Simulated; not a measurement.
Crystal: TiAs.

```
As Ti
1.0
     3.68019    0.00000    0.00000
    -1.84009    3.18714    0.00000
     0.00000    0.00000    6.02367
As Ti
2 2
Direct
  0.33333 0.66667 0.25000
  0.66667 0.33333 0.75000
  0.00000 0.00000 0.00000
  0.00000 0.00000 0.50000
```

The cell is a database's computed one.

Base run:

| Quantity | Value |
| --- | --- |
| Program | unnamed code |
| Functional | PBEsol |
| Potentials or basis | all-electron LAPW, scalar-relativistic |
| Cutoff | 244 eV |
| Density cutoff | 976 eV |
| Basis error allowed | 0.002 eV/atom |
| k mesh | 8 × 8 × 5 |
| Occupations | fermi-dirac, width 0.05 eV |
| Spin | no spin polarisation |
| Hubbard terms | Ti d U = 8 eV |

Its results: pressure 11.3 GPa.

Question: The run is repeated on the same cell with these changes: hubbard terms from Ti d U = 8 eV to none. What comes out?

Answer: Pressure -3.5 GPa.

Caveats: U is the effective U less J, on atomic orbitals that reach past the spheres (some runs); U without spin polarisation on a metal has little footing (some runs); the U is typed as a test and isn't derived for this compound (some runs).

Not every run made on this cell is shown here.

Of two timed runs behind this (inputs of 4 atoms), the shorter needed 17 s of wall time and the longer 38 s, on 2 threads of AMD EPYC 7R43 (Zen 3) or Arm Neoverse V1. Among them: PBEsol band structure, 38 s. The hosts were shared with other jobs. The program was a development build.
